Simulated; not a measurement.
TlNiF3:

```
Tl Ni F
1.0
     4.08736    0.00000    0.00000
     0.00000    4.08736    0.00000
     0.00000    0.00000    4.08736
Tl Ni F
1 1 3
Direct
  0.50000 0.50000 0.50000
  0.00000 0.00000 0.00000
  0.00000 0.00000 0.50000
  0.00000 0.50000 0.00000
  0.50000 0.00000 0.00000
```

The cell comes from a database or a generator and needn't be the stable form of this composition.

```yaml
Program: an electronic-structure code
Task: single point
Functional: PBEsol
Potentials_or_basis: built-in PAW
Cutoff: "420 eV (not typed: the program's choice for these potentials)"
k_mesh: 7 × 7 × 7
Occupations: fermi-dirac, width 0.05 eV
Spin: collinear spin, ferromagnetic start
Starting_moments: "[0.0, 1.0, 0.0, 0.0, 0.0] μB"
```

On this cell: pressure -1.0 GPa; largest force zero by symmetry; net moment 2.00 μB per cell; site moments Tl -0.00; Ni +1.68; F +0.08 μB; band gap on the k mesh 0.43 eV, indirect (least direct gap 0.72 eV).

The same run follows on a disturbed copy (atoms moved at random, drawn with an rms of 0.05 Å):

```
Tl Ni F
1.0
     4.08736    0.00000    0.00000
     0.00000    4.08736    0.00000
     0.00000    0.00000    4.08736
Tl Ni F
1 1 3
Direct
  0.49233 0.50061 0.50734
  0.00072 0.99328 0.99877
  0.00552 0.00666 0.49626
  0.99764 0.49355 0.00292
  0.50035 0.99559 0.00696
```

Task: What changes?

Result: The energy moves by +1.3 meV/atom; pressure -1.0 GPa; largest force 0.150 eV/Å; net moment 2.00 μB per cell; site moments Tl -0.00; Ni +1.68; F +0.08 μB; band gap on the k mesh 0.43 eV, indirect (least direct gap 0.72 eV).

Forces in eV/Å, atoms in the order of the input:
```
Tl   0.062 -0.031 -0.046
Ni  -0.039  0.039 -0.001
F   -0.046 -0.076  0.121
F    0.010  0.066 -0.022
F    0.013  0.003 -0.051
```

Caveats: odd divisions of the mesh miss points on the zone boundary, where band edges often lie, so the gap on the mesh can be too wide; spin-orbit coupling is left out, which as a rule narrows the gap of such compounds by several tenths of an eV; a cell with one magnetic atom can't hold antiferromagnetic order, which such compounds often take; the PAW data sets come from PBE, with cores solved anew for the run's functional, which leaves a small shift of forces and pressure.

A k mesh can miss the band edges.

Time and hardware: of two timed runs behind this (PBEsol single point; inputs of 5 atoms), the shorter took 5.7 s of wall time and the longer 93 s, on one thread of Intel Xeon at 2.3 GHz. Launch command: `dft run input.yaml --threads 1 --pin off --max-ram 3584MiB --backend cpu --events-out ev --progress --plain --runs-dir out`. The hosts were shared with other jobs. The program was a development build.
